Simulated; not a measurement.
## Work and stress of cleavage in Cu$_{3}$Sn

Theory: DFT PBEsol, scalar-relativistic, plane waves, PAW. The runs took a 420 eV cutoff, a Γ-centred 7×9×4 mesh and Gaussian smearing (0.15 eV). No spin polarisation. Energies are free energies at this smearing, counted from the undisturbed cell; pressure is positive in compression.

The starting cell (relaxed at this level; it needn't be the usual structure):

```
CELL_PARAMETERS angstrom
2.72694 -4.72320 0.00000
0.00000 0.00000 -4.29241
8.18083 4.72320 0.00000
ATOMIC_POSITIONS crystal
Cu 0.23419 0.25000 0.82806
Cu 0.73419 0.25000 0.32806
Cu 0.00000 0.75000 0.90612
Cu 0.50000 0.75000 0.40612
Cu 0.73419 0.75000 0.17194
Cu 0.23419 0.75000 0.67194
Cu 0.76581 0.25000 0.82806
Cu 0.26581 0.25000 0.32806
Cu 0.50000 0.25000 0.09388
Cu 0.00000 0.25000 0.59388
Cu 0.26581 0.75000 0.17194
Cu 0.76581 0.75000 0.67194
Sn 0.50000 0.75000 0.91667
Sn 0.00000 0.75000 0.41667
Sn 0.00000 0.25000 0.08333
Sn 0.50000 0.25000 0.58333
```

The cut lies on the cell's a–b face, a (1 0 0) plane (indices in the standard cell, whose axes needn't be the Cartesian ones shown) of area 23.41 Å², between layers 1.57 Å apart. Vector c is lengthened by d along the normal with the atoms' Cartesian places fixed: one unrelaxed cut a cell. The traction is positive where the two halves pull on each other.

```csv
d (Å),energy (J/m²),traction (GPa)
0.00,0.00,-0.7
0.50,0.48,14.6
1.00,1.18,12.3
2.00,1.91,3.7
3.00,2.12,0.9
6.00,2.17,0.0
```

Question: What are the work of separation and the cleavage stress, and do they fit the universal binding curve?

Answer: The energy levels off near W ≈ 2.17 J/m² (the traction is down to 0.0 GPa), the energy of the two unrelaxed faces, 1.08 J/m² each on average. The largest sampled traction is 14.6 GPa at d = 0.50 Å, and a parabola through it and its two neighbours peaks at σ_max ≈ 15.8 GPa, d ≈ 0.68 Å. The curve E = W[1 − (1 + d/ℓ)exp(−d/ℓ)] peaks in traction at d = ℓ with σ_max = W/(eℓ); with 1 J/m² per Å = 10 GPa this W and σ_max give ℓ = 0.51 Å. A parabola through that curve at the same three d peaks at 0.65 Å, against 0.68 Å here, a fair fit. Real crystals break at far lower stress, because cracks concentrate it, and on the plane of lowest W, which needn't be this one.

The cut is rigid; relaxing the faces lowers these energies and usually the stresses.

In a metal these slopes depend on the k mesh and the smearing.

Cost: 6 runs of about 20 core-minutes in all, on Arm Neoverse V2 (shared hosts).